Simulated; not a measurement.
CaSi2:

```
CELL_PARAMETERS angstrom
1.91913 1.10801 5.27851
-1.91913 1.10801 5.27851
0.00000 -2.21602 5.27851
ATOMIC_POSITIONS crystal
Ca 0.00000 0.00000 0.00000
Si 0.19684 0.19684 0.19684
Si 0.80316 0.80316 0.80316
```

The cell is a database's computed one.

- Program: an electronic-structure code
- Task: relaxation of cell and atoms
- Functional: revPBE
- Potentials or basis: built-in PAW
- Cutoff: 420 eV (not typed: the program's choice for these potentials)
- k mesh: 8 × 8 × 8
- Occupations: fermi-dirac, width 0.05 eV
- Spin: no spin polarisation

At the start: volume 22.45 Å³/atom.

Question: How do energy, volume and symmetry change on relaxing?

Answer: It ends after 5 steps and the volume is 22.99 Å³/atom (+2.4 %); space group R-3m (No. 166, to 0.05 Å).

Step by step:
```tsv
step	energy change (eV)	largest force (eV/Å)	volume (Å³)
1	0.0000	0.1098	67.35
2	-0.0073	0.0926	69.03
3	-0.0081	0.0051	68.96
4	-0.0081	0.0004	68.96
5	-0.0082	0.0003	68.96
```

Final structure:
```
CELL_PARAMETERS angstrom
1.93431 1.11678 5.32076
-1.93431 1.11678 5.32076
0.00000 -2.23355 5.32076
ATOMIC_POSITIONS crystal
Ca 0.00000 0.00000 0.00000
Si 0.19704 0.19704 0.19704
Si 0.80296 0.80296 0.80296
```

Caveat: the plane-wave basis is chosen anew once the cell has moved, so the energies of steps on either side of that aren't comparable; the PAW data sets come from PBE, with cores solved anew for the run's functional, which leaves a small shift of forces and pressure.

Run time: the revPBE cell relaxation behind this (3 atoms in its input) took 7.1 s of wall time on 2 threads of Intel Xeon Platinum 8259CL (Skylake/Cascade Lake), with a peak memory of 0.43 GiB. Launch command: `dft run input.yaml --threads 2 --pin off --max-ram 5632MiB --backend cpu --events-out ev --progress --plain --runs-dir out`. The host was shared, so the time is rough. The program was a development build.
